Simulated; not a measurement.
InRh under changes of volume

One of the cells (16.323 Å³/atom); the others are scaled copies at fixed shape and fractional positions:

```xyz
2
Lattice="3.1960 0.0000 0.0000 0.0000 3.1960 0.0000 0.0000 0.0000 3.1960" Properties=species:S:1:pos:R:3 pbc="T T T"
In    1.5980    1.5980    1.5980
Rh    0.0000    0.0000    0.0000
```

| Property | Result |
| --- | --- |
| Program | unnamed code |
| Functional | PBEsol |
| Potentials or basis | all-electron LAPW, scalar-relativistic |
| Cutoff | 282 eV (chosen from the basis error) |
| Basis error allowed | 0.0005 eV/atom |
| k mesh | 8 × 8 × 8 |
| Occupations | fermi-dirac, width 0.05 eV |
| Spin | no spin polarisation |

```csv
volume (Å³/atom),energy over the lowest point (meV/atom),pressure (GPa)
15.343,27.98,11.1
15.670,10.21,6.5
15.996,1.22,2.5
16.323,0.00,-1.1
16.649,5.67,-4.3
16.976,17.42,-7.1
17.302,?,?
```

Task: What does the run at 17.302 Å³/atom give?

Result: Energy over the lowest point 34.51 meV/atom; pressure -9.6 GPa.

Worked out: A Birch-Murnaghan fit of order 3 (a polynomial in V^(-2/3)) to the other rows has its minimum at 16.21 Å³/atom with B0 = V·E''(V) = 174 GPa and B' = 5.0. It gives 34.54 meV/atom at 17.302 Å³/atom, against the run's 34.51, and -dE/dV = -9.6 GPa, against -9.6.

Energies are extrapolated to zero smearing.

Time and hardware: 7 timed runs behind this (PBEsol single point; inputs of 2 atoms) needed 33 to 60 s of wall time each (median 46 s), on one thread of Intel Xeon at 2.5 GHz (Skylake/Cascade Lake). Launch command: `dft run input.yaml --threads 1 --pin off --max-ram 3072MiB --backend cpu --events-out ev --progress --plain --runs-dir out`. The hosts were shared, so the times are rough. The program was a development build.
